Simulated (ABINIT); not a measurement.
Runs of ABINIT 10.8.3 (patched build) on CuO (Tenorite). Symmetry: C2/c, No. 15, monoclinic system. The conventional cell has a = 4.684 Å, b = 3.423 Å, c = 5.129 Å, α = 90.00°, β = 99.54°, γ = 90.00°. Cu (site symmetry -1) has 4 O at 1.95 to 1.96 Å as nearest neighbours. Around O (site symmetry 2) lie 4 Cu at 1.95 to 1.96 Å. 

```tsv
level	potentials or basis	k mesh	mesh quality	gap on the mesh (eV)	largest force (eV/Å)
PBE	JTH PAW PBE v2.0	6 × 6 × 3	coarse	none	0.25
LDA	JTH PAW LDA v2.0	4 × 4 × 2	coarse	none	0.47
PBEsol	JTH PAW PBE v2.0	6 × 6 × 3	coarse	none	(a)
PBE	JTH PAW PBE v2.0	4 × 4 × 2	coarse	none	0.27
LDA	JTH PAW LDA v2.0	8 × 8 × 4	not flagged	none	0.47
```

Alike in all rows: task single point; no spin polarisation; cell as given; cutoff (eV) 626; smearing fermi-dirac 0.05 eV.

Problem. Estimate the missing entries.

Solution. (a) 0.34.

Caveats: some runs use coarse meshes; the run has no spin polarisation; semilocal functionals often make such compounds metallic where correlation or magnetic order opens a gap, which also shifts bond lengths; the PAW data sets were made with another functional, which shifts forces and pressure a little (some runs).

A k mesh can miss the band edges.

A gap of «none» marks a metal or a gap under the smearing width.

Not every run made on this cell is shown here.

Wall-clock times with 4 atoms in the input: PBE single point (2 runs), 31 to 68 s each; LDA single point (2 runs), 26 s to 2.6 min each; PBEsol single point, 91 s. They ran on one thread of Arm Neoverse V1. Launch command: `abinit run.abi > log 2>&1`. This isn't a like-for-like benchmark. The hosts were shared with other jobs, which can slow a run.
